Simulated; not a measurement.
ZrSe3:

```
Zr Se
1.0
     5.41090    0.00000    0.00000
     0.00000    3.74880    0.00000
    -1.22942    0.00000    9.36363
Zr Se
2 6
Direct
  0.71500 0.75000 0.34400
  0.28500 0.25000 0.65600
  0.11200 0.75000 0.83100
  0.88800 0.25000 0.16900
  0.54400 0.75000 0.82600
  0.45600 0.25000 0.17400
  0.23800 0.75000 0.44600
  0.76200 0.25000 0.55400
```

Base run:

* Program: an electronic-structure code
* Functional: PBEsol
* Potentials or basis: built-in PAW
* Cutoff: 420 eV
* Density cutoff: 1680 eV
* k mesh: 5 × 7 × 3
* Occupations: fermi-dirac, width 0.05 eV
* Spin: no spin polarisation
* Hubbard terms: Zr d U = 6 eV

Its results: band gap on the k mesh 0.75 eV, indirect (least direct gap 1.00 eV); pressure 3.4 GPa; largest force 0.528 eV/Å.

**Question.** After a change of settings the same cell gave: band gap on the k mesh 0.66 eV, indirect (least direct gap 0.92 eV); pressure 1.3 GPa; largest force 0.368 eV/Å. Which change was it?
A. hubbard terms from Zr d U = 6 eV to Zr d U = 3 eV
B. hubbard terms from Zr d U = 6 eV to none; hubbard projectors from ortho-atomic (the default) to none
C. hubbard terms from Zr d U = 6 eV to Zr d U = 5 eV

**Answer.** A.

Caveats: the k mesh misses the band edges, so the gap on the mesh is wider than the one along the path; this functional lacks dispersion, which binds the layers, so the pressure and a relaxed spacing across them are unreliable; the PAW data sets come from PBE, with cores solved anew for the run's functional, which leaves a small shift of forces and pressure.

Not every run made on this cell is shown here.

Wall times with 8 atoms in the input: PBEsol single point, 2.9 s on 4 threads of Intel Xeon 6975P-C (Granite Rapids); PBEsol+U band structure (7 runs), 25 to 36 s each on 4 threads of Arm Neoverse V1. Launch command: `dft run input.yaml --threads 4 --pin off --max-ram 11264MiB --backend cpu --events-out ev --progress --plain --runs-dir out`. This isn't a like-for-like benchmark. The hosts were shared, so the times are rough. The program was a development build.
